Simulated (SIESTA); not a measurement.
## SiO2 in SIESTA: convergence with EnergyShift

Crystal: SiO2.

```
CELL_PARAMETERS angstrom
-2.83790 2.83790 5.66021
2.83790 -2.83790 5.66021
2.83790 2.83790 -5.66021
ATOMIC_POSITIONS crystal
Si 0.87564 0.26582 0.89104
Si 0.01224 0.62961 0.88713
Si 0.72792 0.13023 0.11283
Si 0.37123 0.98329 0.11100
O 0.63052 0.13569 0.49401
O 0.47048 0.97042 0.94250
O 0.02958 0.54004 0.06928
O 0.11297 0.11059 0.99296
O 0.88514 0.89088 0.01176
O 0.87144 0.36800 0.51255
O 0.27899 0.71285 0.99341
O 0.70676 0.27758 0.98676
```

The cell comes from a database or a generator and needn't be the stable form of this composition.

The cell isn't the ideal one: atoms moved at random, drawn with an rms of 0.05 Å.

```yaml
Program: SIESTA 5.4.2
Task: single point
Functional: PBE
Potentials_or_basis: PseudoDojo 0.4 standard (PBE files)
Basis: DZP (energy shift 0.05 Ry)
Grid_cutoff: 800 Ry
Energy_shift: 0.05 Ry
k_mesh: 4 × 4 × 4
Occupations: fermi-dirac, width 0.05 eV
Spin: no spin polarisation
```

These are the settings of the first run; the series varies EnergyShift, with any setting tied to it.

Hardware: 1 thread of Arm Neoverse V1 (shared host).

| EnergyShift | energy less the tightest run, at zero smearing (meV/atom) | pressure (GPa) | largest force (eV/Å) | gap on the mesh (eV) | SCF cycles | CPU time (s) | peak memory (GiB) |
| --- | --- | --- | --- | --- | --- | --- | --- |
| 0.05 | 810.27 | -11.66 | 2.359 | 6.202 | 9 | 34 | 0.34 |
| 0.03 | 357.93 | -3.16 | 2.298 | 6.058 | 9 | 42 | 0.39 |
| 0.02 | 203.94 | -0.11 | 2.236 | 5.882 | 9 | 50 | 0.43 |
| 0.01 | 98.83 | 2.20 | 2.211 | 5.503 | 10 | 74 | 0.51 |
| 0.005 | 57.79 | 2.57 | 2.190 | 5.184 | 10 | 110 | 0.61 |
| 0.003 | 35.59 | 2.34 | 2.190 | 5.008 | 10 | 140 | 0.69 |
| 0.002 | 20.44 | 2.20 | 2.189 | 4.916 | 10 | 170 | 0.76 |
| 0.001 | 0.00 | 2.02 | 2.180 | 4.826 | 11 | 270 | 0.9 |

Not settled before the last step: the energy (to 1 meV/atom), the pressure (to 0.1 GPa), the largest force (to 0.005 eV/Å), the gap on the mesh (to 0.01 eV). The tightest run that finished is the yardstick and may itself not be fully converged.

Caveat, for the tightest run too: the basis of atomic orbitals isn't converged, which shifts pressures, moduli and gaps.
